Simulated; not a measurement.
# An input for FePt$_{3}$

System: FePt$_{3}$, a measured crystal structure (space group Pm-3m); the cell holds 4 atoms. Source: COD entry 9013737; it may be a high-temperature, high-pressure or metastable form.

Computed with DFT, PBE, PAW, plane waves, scalar-relativistic in a development build ahead of 0.2.0.

```yaml
crystal:
  lattice:
    - [3.864, 0.0, 0.0]
    - [0.0, 3.864, 0.0]
    - [0.0, 0.0, 3.864]
  atoms:
    - { symbol: Fe, position: [0.0, 0.0, 0.0], spin: 4.0 }
    - { symbol: Pt, position: [0.0, 0.5, 0.5] }
    - { symbol: Pt, position: [0.5, 0.0, 0.5] }
    - { symbol: Pt, position: [0.5, 0.5, 0.0] }
magnetization:
  spin_polarized: true
hamiltonian:
  xc: pbe
  pseudopotentials: { kind: paw }
basis:
  ecutwfc: 420
kpoints:
  mp_grid: { grid: [7, 7, 7] }
scf:
  occupations: { method: fermi_dirac, width: 0.1 }
  lower_state_search: "off"
  n_extra_bands: 1
  max_iter: 50
output:
  forces: true
  stress: true
```

With one magnetic atom in the cell its copies can only be parallel; orders in a larger cell may lie lower. Only one magnetic start was run, with no search, so the state need not be the lowest.

Command:
```sh
dft run input.yaml --threads 2 --pin off --max-ram 5120MiB --backend cpu --events-out ev --progress --plain --runs-dir out
```

Machine: 2 threads of Arm Neoverse V1, on a shared host.

**Question.** Does the program run this input?

**Answer.** No, it refuses it: inconsistent input (scf.n_extra_bands): n_bands = 36 cannot host the net starting moment |Σ_I m_I| = 4.0000 μB: with N_el = 70 the majority spin channel must hold (N_el + |M|)/2 = 37.0000 electrons at no more than one per band — at least 37 bands (36 bands cap the reachable moment at 2·n_bands − N_el = 2.0000 μB) [...]

**Question.** What has to change?

**Answer.** The setting at fault is “1 band beyond the filled ones”: with Fermi–Dirac smearing of 0.1 eV and the automatic number of bands the same cell converges in 17 iterations, spin-polarised, site moments Fe1 3.21, Pt2 0.34, Pt3 0.34, Pt4 0.34 μB, total 4.16 μB per cell, no gap on the k-mesh. Changes that cure it: 12 bands beyond the filled ones (17 iterations).
